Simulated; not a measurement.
CsZr2P3O12: 17O NMR of the central transition

Cell: a COD entry, its atoms then relaxed with PBE in this cell.

Space group R-3c:H (No. 167); a = 8.5758, c = 24.9061 Å, γ = 120.00°.

| site | Wyckoff | site symmetry | x | y | z |
| --- | --- | --- | --- | --- | --- |
| Cs | 6b | -3. | 0.0000 | 0.0000 | 0.5000 |
| Zr | 12c | 3. | 0.0000 | 0.0000 | 0.6534 |
| P | 18e | .2 | 0.3845 | 0.3333 | 0.0833 |
| O13 | 36f | 1 | 0.8145 | 0.5540 | 0.0363 |
| O25 | 36f | 1 | 0.9743 | 0.7962 | 0.1038 |

One atom of each set is listed; the run and its k-mesh use a cell of 36 atoms with edges of 9.67, 9.67, 9.67 Å.

Computed with an electronic-structure code: DFT, PBE, plane waves and PAW, scalar-relativistic, 420 eV cutoff, Γ-centred 3×3×3 k-points, Fermi–Dirac smearing 0.02 eV.

17O has I = 5/2 and Q = -25.58 mb (Pyykkö 2018); at 18.8 T its Larmor frequency is ν₀ = 108.6 MHz. Only the quadrupole interaction is simulated: positions count from each site's isotropic chemical shift, and J coupling is left out, as are shift anisotropy and dipolar coupling, which fast spinning averages.

(1) What does the 17O spectrum (fast magic-angle spinning) show for each site?

## Answers

(1) 

```tsv
site	first shell	C_Q (MHz)	η	P_Q (MHz)	δ_QIS (ppm)	breadth (kHz)
O13	1 P at 1.54 Å, 1 Zr at 2.08 Å, angle 141°	-5.55	0.08	5.56	-15.7	3.75
O25	1 P at 1.54 Å, 1 Zr at 2.06 Å, angle 163°; also 1 Cs at 3.07 Å	-5.74	0.08	5.74	-16.8	4.01
```

δ_QIS = −(ν_Q²/30ν₀²)[I(I+1) − 3/4](1 + η²/3) × 10⁶ ppm with ν_Q = 3|C_Q|/[2I(2I−1)]; it falls as 1/B₀² in ppm, and the breadth as 1/B₀ in kHz.

At O13 and O25 V_zz points along the shorter of its two bonds, to P (within 4°) in each case.

At this cell the principal stresses reach 6 GPa in size with PBE, which can matter for small gradients. Without spin–orbit coupling (the program notes it for Zr) the gradients can shift by some per cent, and by up to a factor of two, as the program warns.

The relaxation (7 steps) took 4 min of wall time (4 min of CPU time) and 1.2 GiB at its peak, on 1 thread of Arm Neoverse V2 (aarch64; 8 cores open to the job, memory cap 3.0 GiB, no GPU), a shared host with a load of 0.4 a core.
